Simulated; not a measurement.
Space group Pm-3m (No. 221). a = 3.909 Å, b = 3.909 Å, c = 3.909 Å, α = 90.00°, β = 90.00°, γ = 90.00°
```csv
atom,site,symmetry,x,y,z
Na,1a,m-3m,0.0000,0.0000,0.0000
W,1b,m-3m,0.5000,0.5000,0.5000
O,3c,4/mm.m,0.5000,0.5000,0.0000
```

Equation of state of this NaWO₃ structure (not necessarily the ground state), with shape and atoms relaxed at each volume where symmetry leaves them free. It has no gap at any of these volumes. The calculation used DFT PBE, scalar-relativistic, plane waves, PAW.

Cutoff 420 eV; k points 10×10×10 on the computed 5-atom cell (Γ-centred); Gaussian smearing, width 0.10 eV; no spin polarisation.

```
V (Å³/atom) E − E(largest V) (meV/atom) P (GPa)
     10.510                        75.22    35.51
     10.868                         8.69    24.31
     11.227                       -34.72    14.82
     11.585                       -58.61     6.78
     11.943                       -65.93    -0.05
     12.301                       -59.13    -5.84
     12.660                       -40.41   -10.74
     13.137                         0.00   -16.13
```

Task: Fit a third-order Birch–Murnaghan equation to E(V).

Result: V0 = 11.94 Å³/atom, B0 = 209 GPa, B0' = 4.5.

Spin-orbit coupling is left out, which matters for the bands of heavy elements. Spin polarisation was left out, and a magnetic state may lie lower.

Symmetry holds off the tilts and polar distortions that many cubic perovskites undergo.

Cost: 8 runs of about 0.56 core-minutes in all, on Arm Neoverse V2 (shared hosts).